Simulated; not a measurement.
# CuO (Tenorite) (C2/c): settings compared, part 2 of 2

### 5 Relaxation of cell and atoms, PBE+D4

File input.yaml:

```yaml
crystal:
  lattice:
    - [2.34185, -1.7113, 0.0]
    - [2.34185, 1.7113, 0.0]
    - [-0.8500274268, 0.0, 5.0578693947]
  atoms:
    - { symbol: Cu, position: [0.5, 0.0, 0.5] }
    - { symbol: Cu, position: [0.0, 0.5, 0.0] }
    - { symbol: O, position: [0.4184, 0.5816, 0.75] }
    - { symbol: O, position: [0.5816, 0.4184, 0.25] }
hamiltonian:
  xc: pbe
  pseudopotentials: { kind: paw }
  dispersion: d4
kpoints:
  mp_grid: { grid: [10, 10, 5] }
scf:
  occupations: { method: fermi_dirac, width: 0.05 }
output:
  forces: true
  stress: true
relax:
  f_tol: 0.01
  max_steps: 40
  cell: { stress_tol: 0.05 }
```

Potentials or basis: built-in PAW.

Command:

```
dft run input.yaml --threads 2 --pin off --max-ram 5632MiB --backend cpu --events-out ev --progress --plain --runs-dir out
```

Standard output:

```text
Warning: RAYON_NUM_THREADS=2 ignored (pool sized by the plan → 2); use --threads N
Engine: dft, x86_64-unknown-linux-gnu
Pseudopotentials: kind: paw
Pseudopotential: Cu, paw, valence charge 19, recommended cutoff 420 eV (normal), Cu.paw
Pseudopotential: O, paw, valence charge 6, recommended cutoff 420 eV (normal), O.paw
Functional definition: PBE
  parameter kappa = 0.804
  parameter beta = 0.06672455060314922
  exchange = pbe_x(kappa = kappa, mu = beta*pi^2/3)
  correlation = pbe_c(beta = beta)
Crystal: 4 atoms, lattice volume = 40.540 Å³
Basis set: ecut = 420 eV, 787 PW (Γ), exchange–correlation on 40×40×72 points (8 copies of the dense FFT grid, shifted against one another)
Bands: 30, of which v1, the nominal top of the filled ones, is band 25 counted from 1 (24 counted from 0)
Symmetry: 4 space group operations
Space group: C2/c (ITA 15), of the structure as read, at distance tolerance 3.4e-5 Å
k-points: 141 of 500
Non-local potential: Cu, projectors of the file, l = 0: 3, l = 1: 2, l = 2: 3, l = 3: 1
Non-local potential: O, projectors of the file, l = 0: 2, l = 1: 2, l = 2: 1
PAW form: soft (Blöchl's): semilocal exchange-correlation on the pseudo side does not see the compensation charge
PAW one-centre angular grid: Cu, 590 points (default); XC on 64 Gauss nodes
PAW one-centre angular grid: O, 110 points (default); XC on 64 Gauss nodes
Initial density: superposition of atomic densities (neutral atoms: chi_scale 0, normalization atom), corrected by the library's trained network
Initial wavefunctions: pseudopotential atomic-orbital guess
Functional: x = pbe(κ = 0.804, μ = 0.2195149727645171), c = pbe(β = 0.06672455060314922)
SCF iter   1: F=—  HF=-14383.628628 eV  |F-HF|=—  |Δ(HF+E_count)|=         —  Δρ=4.90e-3  dr2=2.38e-3  ethr=1.77e-3  ⟨swp⟩=5.8  Hψ=14729  notcnv=0
preconditioner: auto → Kerker (q_TF=auto, 2.825 Å⁻¹)  [metal: Δε(μ)=0.011 eV  Ē_g=11.257 eV  σ=0.050 eV  W_gap=0.06  n_scr=20 (ndim 8)  ℏωp=34.0 eV  f_vac=0.000  D(μ)=2.37/eV (n_scr^D=26)]
SCF iter   2: F=—  HF=-14383.628177 eV  |F-HF|=—  |Δ(HF+E_count)|=   4.51e-4  Δρ=2.41e-3  dr2=7.19e-4  ethr=4.76e-6  ⟨swp⟩=2.0  Hψ=7716  notcnv=0
SCF iter   3: F=—  HF=-14383.628033 eV  |F-HF|=—  |Δ(HF+E_count)|=   1.44e-4  Δρ=3.89e-4  dr2=4.81e-5  ethr=1.44e-6  ⟨swp⟩=2.9  Hψ=6429  notcnv=0
SCF iter   4: F=—  HF=-14383.628048 eV  |F-HF|=—  |Δ(HF+E_count)|=   1.54e-5  Δρ=1.37e-4  dr2=6.53e-6  ethr=9.62e-8  ⟨swp⟩=2.0  Hψ=6657  notcnv=0
SCF iter   5: F=—  HF=-14383.628049 eV  |F-HF|=—  |Δ(HF+E_count)|=   1.04e-6  Δρ=6.30e-5  dr2=9.69e-7  ethr=1.31e-8  ⟨swp⟩=2.7  Hψ=7202  notcnv=0
SCF iter   6: F=—  HF=-14383.628049 eV  |F-HF|=—  |Δ(HF+E_count)|=   1.19e-7  Δρ=3.72e-5  dr2=3.70e-7  ethr=1.94e-9  ⟨swp⟩=2.0  Hψ=7644  notcnv=0
SCF iter   7: F=-14383.628049 eV  HF=-14383.628049 eV  |F-HF|=9.39e-9  |Δ(HF+E_count)|=   9.44e-8  Δρ=8.03e-6  dr2=2.45e-8  ethr=2.00e-10  ⟨swp⟩=2.8  Hψ=15744  notcnv=0
SCF 1 converged in 7 iterations: F = -14383.628049 eV  dr2 = 2.45e-8
relax step   1: F+E_penalty+E_count = -14383.62804934 eV  Δ(F+E_penalty+E_count) = +0.000e0 eV  max|allowed force component| = 2.607e-1 eV/Å  Δτ_max = 0.0000 Å  P = +1.338 GPa  Ω = 40.540 Å³  (7 SCF iters, dr2 threshold 1.00e-7 eV, accepted)
Crystal: 4 atoms, lattice volume = 41.115 Å³
Basis set: ecut = 420 eV, 803 PW (Γ), exchange–correlation on 40×40×72 points (8 copies of the dense FFT grid, shifted against one another)
Initial density: handed on by an earlier stage of this run
Initial wavefunctions: those handed on with the density
iter 1 solved again at ethr=2.02e-6 eV; its pass at ethr=3.10e-3 eV (dr2=1.01e-3 eV) is discarded
SCF iter   1: F=—  HF=-14383.644063 eV  |F-HF|=—  |Δ(HF+E_count)|=         —  Δρ=2.90e-3  dr2=1.05e-3  ethr=2.02e-6  ⟨swp⟩=2.2  Hψ=22680  notcnv=0
preconditioner: auto → Kerker (q_TF=auto, 2.819 Å⁻¹)  [metal: Δε(μ)=0.005 eV  Ē_g=11.187 eV  σ=0.050 eV  W_gap=0.02  n_scr=20 (ndim 8)  ℏωp=33.8 eV  f_vac=0.002  D(μ)=2.41/eV (n_scr^D=26)]
SCF iter   2: F=—  HF=-14383.643972 eV  |F-HF|=—  |Δ(HF+E_count)|=   9.01e-5  Δρ=1.46e-3  dr2=2.71e-4  ethr=2.02e-6  ⟨swp⟩=1.0  Hψ=4230  notcnv=0
SCF iter   3: F=—  HF=-14383.644052 eV  |F-HF|=—  |Δ(HF+E_count)|=   7.91e-5  Δρ=2.98e-4  dr2=2.70e-5  ethr=5.41e-7  ⟨swp⟩=2.1  Hψ=6391  notcnv=0
SCF iter   4: F=—  HF=-14383.644050 eV  |F-HF|=—  |Δ(HF+E_count)|=   1.32e-6  Δρ=1.62e-4  dr2=7.28e-6  ethr=5.40e-8  ⟨swp⟩=2.4  Hψ=6924  notcnv=0
SCF iter   5: F=—  HF=-14383.644051 eV  |F-HF|=—  |Δ(HF+E_count)|=   7.59e-7  Δρ=4.03e-5  dr2=5.98e-7  ethr=1.46e-8  ⟨swp⟩=2.4  Hψ=6610  notcnv=0
SCF iter   6: F=-14383.644051 eV  HF=-14383.644051 eV  |F-HF|=7.08e-9  |Δ(HF+E_count)|=   7.13e-8  Δρ=1.16e-5  dr2=5.78e-8  ethr=8.00e-10  ⟨swp⟩=3.6  Hψ=12437  notcnv=0
SCF 2 converged in 6 iterations: F = -14383.644051 eV  dr2 = 5.78e-8
relax step   2: F+E_penalty+E_count = -14383.64405111 eV  Δ(F+E_penalty+E_count) = -1.600e-2 eV  max|allowed force component| = 2.314e-1 eV/Å  Δτ_max = 0.0207 Å  P = +0.108 GPa  Ω = 41.115 Å³  energy of the carried Pulay correction = -2.581e-3 eV  (6 SCF iters, dr2 threshold 4.00e-7 eV, accepted)
[... 219 lines left out ...]
SCF iter   5: F=-14383.746677 eV  HF=-14383.746677 eV  |F-HF|=1.15e-9  |Δ(HF+E_count)|=   1.17e-8  Δρ=2.18e-6  dr2=1.16e-9  ethr=4.97e-11  ⟨swp⟩=4.0  Hψ=13642  notcnv=0
SCF 21 converged in 5 iterations: F = -14383.746677 eV  dr2 = 1.16e-9
relax step  21: F+E_penalty+E_count = -14383.74667722 eV  Δ(F+E_penalty+E_count) = -9.715e-5 eV  max|allowed force component| = 4.925e-4 eV/Å  Δτ_max = 0.0016 Å  P = +0.005 GPa  Ω = 43.600 Å³  energy of the carried Pulay correction = -1.879e-5 eV  (5 SCF iters, dr2 threshold 2.49e-8 eV, accepted)
iter 1 solved again at ethr=8.09e-8 eV; its pass at ethr=3.10e-3 eV (dr2=4.04e-5 eV) is discarded
SCF iter   1: F=—  HF=-14383.746862 eV  |F-HF|=—  |Δ(HF+E_count)|=         —  Δρ=5.67e-5  dr2=1.05e-7  ethr=8.09e-8  ⟨swp⟩=3.0  Hψ=26193  notcnv=0
SCF iter   2: F=—  HF=-14383.746725 eV  |F-HF|=—  |Δ(HF+E_count)|=   1.37e-4  Δρ=4.87e-6  dr2=2.76e-9  ethr=2.10e-10  ⟨swp⟩=2.0  Hψ=7663  notcnv=0
SCF iter   3: F=—  HF=-14383.746725 eV  |F-HF|=—  |Δ(HF+E_count)|=  9.82e-11  Δρ=8.02e-7  dr2=1.24e-10  ethr=5.52e-12  ⟨swp⟩=2.2  Hψ=5773  notcnv=0
SCF iter   4: F=—  HF=-14383.746725 eV  |F-HF|=—  |Δ(HF+E_count)|=  6.18e-11  Δρ=9.01e-7  dr2=1.87e-10  ethr=1.00e-12  ⟨swp⟩=4.3  Hψ=15594  notcnv=0
SCF iter   5: F=-14383.746725 eV  HF=-14383.746725 eV  |F-HF|=7.28e-12  |Δ(HF+E_count)|=  6.00e-11  Δρ=1.85e-7  dr2=8.50e-12  ethr=1.00e-12  ⟨swp⟩=3.0  Hψ=15717  notcnv=0
SCF 22 converged in 5 iterations: F = -14383.746725 eV  dr2 = 8.50e-12
relax step  22: F+E_penalty+E_count = -14383.74672530 eV  Δ(F+E_penalty+E_count) = -4.808e-5 eV  max|allowed force component| = 5.272e-4 eV/Å  Δτ_max = 0.0000 Å  P = +0.007 GPa  Ω = 43.600 Å³  stress off target by 4.46e-2 GPa  SCF on the basis re-selected at this cell (its energy is not comparable with the rows above)  (5 SCF iters)
basis re-selected at this cell: Δ(F+E_penalty+E_count) = -4.808e-5 eV, ΔP = +0.002 GPa vs the last step (what re-selecting the basis moved, of the pressure what is left beyond the Pulay correction that the steps carried, after the strain that the cell walked since its last selection, with what the two solves' SCF thresholds leave and, on support functions, any second-order correction that the steps lacked; it is no measure of the basis error at this ecutwfc). This SCF's stress stands 4.46e-2 GPa from its target on what of the cell is left free (relax.cell.stress_tol is 5.00e-2 GPa) and its largest allowed force component is 5.27e-4 eV/Å (relax.f_tol is 1.00e-2 eV/Å): within both
SCF converged after 5 iterations
Free energy (F): -14383.746725 eV
Harris-Foulkes:  -14383.746725 eV  (|F-HF|=7.28e-12)
Internal energy: -14383.725822 eV  (E = F + TS)
E sigma→0 (E₀):  -14383.736274 eV
Entropy (-TS):   -0.020903 eV (-5.226 meV/atom)
Fermi energy:    11.161465 eV
--- Per-component energies (eV) ---
  E_band       = -915.205350
  E_kinetic    = 942.443152
  E_local      = -10094.426420  (includes V_loc(G=0)·N_el)
  E_nonlocal   = 875.671356
  E_hartree    = 4371.128812
  E_xc         = -323.842802
  E_vxc        = -415.683319  (∫ρ·V_xc dr)
  E_paw        = -3636.934608  (= ΣΔE_a)
  E_vpaw       = -965.473009  (= ΣTr[D̂ρ^β])
  E_aug_tail   = 0.005624  (compensation charges beyond the density's cutoff)
  E_ewald      = -6516.582335
  E_disp       = -1.188601  (pairwise vdW)
  E_smearing   = -0.020903  (= −TS)
  E_closure    = -0.000000  (closes the sum)
  Σ components = -14383.746725   (vs F -14383.746725, Δ=0.00e0)
--- Forces (eV/Å), atoms counted from 1 ---
  atom   1  Cu    -0.00000000     0.00000000    -0.00000000
  atom   2  Cu     0.00000000     0.00000000    -0.00000000
  atom   3  O     -0.00000000     0.00052718     0.00000000
  atom   4  O      0.00000000    -0.00052718    -0.00000000
  max |Σ_I F_I| component: 2.78e-28 eV/Å
--- Stress (GPa, compression-positive) ---
       -0.028787      -0.000000       0.003393
       -0.000000       0.044632      -0.000000
        0.003393      -0.000000       0.005395
  P = ⅓ Tr σ = 0.0071 GPa (0.071 kbar)
--- Relaxed structure (17 steps of the walk, 17 accepted, 5 SCFs on fresh bases) ---
  F+E_penalty+E_count = -14383.74672530 eV   max|allowed force component| = 5.272e-4 eV/Å   (the final SCF, on the basis selected at the relaxed cell)
  cell:  # Å, volume = 43.5996 Å³
    - [2.0602023838872023, -2.053024895698789, 0.16072863272805252]
    - [2.0602023838872023, 2.053024895698789, 0.16072863272805252]
    - [-0.40065934997359814, 1.441414045051721e-17, 5.122784912261815]
  atoms:
    - { symbol: Cu, position: [0.5000000000000001, -7.632783294297951e-17, 0.5000000000000001] }
    - { symbol: Cu, position: [-7.806255641895632e-17, 0.5, 3.469446951953614e-18] }
    - { symbol: O, position: [0.4999714035474161, 0.500028596452584, 0.7500000000000001] }
    - { symbol: O, position: [0.5000285964525839, 0.499971403547416, 0.25000000000000006] }
```

Run time: 3.2 min. Hardware: 2 threads of Intel Xeon at 2.50GHz (Skylake/Cascade Lake), shared host; peak memory 0.47 GiB.

What came out:

* Free energy: -14383.7467 eV
* Relaxed volume: 10.90 Å³/atom
* Relaxed cell: a = 2.913 Å, b = 2.913 Å, c = 5.138 Å, α = 90.01°, β = 90.01°, γ = 89.63°
* Space group after relaxing (to 0.05 Å): P4_2/mmc (No. 131)
* Energy gained by relaxing: 29.7 meV/atom
* Ionic steps: 22
* Pressure after relaxing: 0.0 GPa

The path:
| step | energy change (eV) | largest force (eV/Å) | volume (Å³) |
| --- | --- | --- | --- |
| 1 | 0.0000 | 0.2607 | 40.54 |
| 2 | -0.0160 | 0.2314 | 41.11 |
| 3 | -0.0441 | 0.0378 | 41.93 |
| 4 | -0.0487 | 0.0104 | 42.65 |
| 5 | -0.0561 | 0.0001 | 42.47 |
| 6 | -0.0559 | 0.0005 | 42.53 |
| 7 | -0.0849 | 0.0011 | 42.53 |
| 8 | -0.0966 | 0.0123 | 42.96 |
| 9 | -0.0984 | 0.0394 | 43.50 |
| 10 | -0.1001 | 0.0014 | 43.33 |
| 11 | -0.1000 | 0.0003 | 43.35 |
| 12 | -0.1114 | 0.0019 | 43.35 |
| 13 | -0.1147 | 0.0018 | 43.50 |
| 14 | -0.1149 | 0.0001 | 43.55 |
| 15 | -0.1150 | 0.0005 | 43.55 |
| 16 | -0.1149 | 0.0000 | 43.55 |
| 17 | -0.1175 | 0.0005 | 43.55 |
| 18 | -0.1180 | 0.0002 | 43.59 |
| 19 | -0.1180 | 0.0000 | 43.59 |
| 20 | -0.1185 | 0.0002 | 43.59 |
| 21 | -0.1186 | 0.0005 | 43.60 |
| 22 | -0.1187 | 0.0005 | 43.60 |

Final structure:
```
Cu O
1.0
     2.06020   -2.05302    0.16073
     2.06020    2.05302    0.16073
    -0.40066    0.00000    5.12278
Cu O
2 2
Direct
  0.50000 0.00000 0.50000
  0.00000 0.50000 0.00000
  0.49997 0.50003 0.75000
  0.50003 0.49997 0.25000
```

Caveat: the plane-wave basis is chosen anew once the cell has moved, so the energies of steps on either side of that aren't comparable; the pressure holds a Pulay correction of +0.7 GPa for the finite cutoff; the run has no spin polarisation. Zero-point motion and thermal expansion aren't in these numbers.

### 6 Overview

| task | level | cell | smearing | gap on the mesh (eV) | pressure (GPa) | relaxed volume (Å³/atom) | largest force (eV/Å) |
| --- | --- | --- | --- | --- | --- | --- | --- |
| single point | PBE | as given | gaussian 0.03 eV | none | 5.7 | - | 0.26 |
| single point | PBE | as given | gaussian 0.028 eV | none | 5.7 | - | 0.26 |
| relaxation of cell and atoms | PBE+D3(BJ) | relaxed | fermi-dirac 0.05 eV | none | 0.0 | 10.90 | - |
| relaxation of cell and atoms | PBE+D4 | relaxed | fermi-dirac 0.05 eV | - | 0.0 | 10.90 | - |

Alike in all rows: potentials or basis built-in PAW; no spin polarisation; k mesh 10 × 10 × 5; cutoff (eV) 420.

Caveats: the run has no spin polarisation; semilocal functionals often make such compounds metallic where correlation or magnetic order opens a gap, which also shifts bond lengths (some runs); the plane-wave basis is chosen anew once the cell has moved, so the energies of steps on either side of that aren't comparable (some runs); pairwise dispersion overbinds metals, which lowers pressure and volume (some runs).

Total energies depend on the potentials used, so only differences within one code and one set of settings carry meaning.
